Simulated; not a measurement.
**Ge: all-electron results**

```yaml
crystal:
  lattice:
    - [-2.57449, 2.57449, 1.39741]
    - [2.57449, -2.57449, 1.39741]
    - [2.57449, 2.57449, -1.39741]
  atoms:
    - { symbol: Ge, position: [0.25000, 0.75000, 0.50000] }
    - { symbol: Ge, position: [0.50000, 0.50000, 0.00000] }
```

Atoms are numbered in the order listed.

Structure from Materials Project entry mp-78 (possibly hypothetical), not relaxed further.

Computed with an electronic-structure code, DFT, r2SCAN, all-electron LAPW, scalar-relativistic.

Numerical set-up: a Γ-centred 16×16×16 k mesh, Fermi–Dirac smearing of 0.05 eV, basis error target 0.5 meV/atom, no spin polarisation.

- Density of states at the Fermi level (0.2 eV bin): 0.73 states/eV per cell
- Volume per atom: 18.52 Å³

(1) Give the computed value. Band gap.

(2) Give the computed value. Pressure at this cell.

(3) Give the computed value. Stress xx, yy, zz (compression positive).

Results:

(1) none: bands cross the Fermi level, a metal.

(2) 0.51 GPa.

(3) 0.22, 0.22, 1.10 GPa.

Run time: the run behind this (2 atoms in its input) took 87 s of wall time on one thread (processor not recorded). Launch command: `dft run input.yaml --threads 1 --pin off --max-ram 2048MiB --backend cpu --events-out ev --progress --plain --runs-dir out`. The program was a development build.
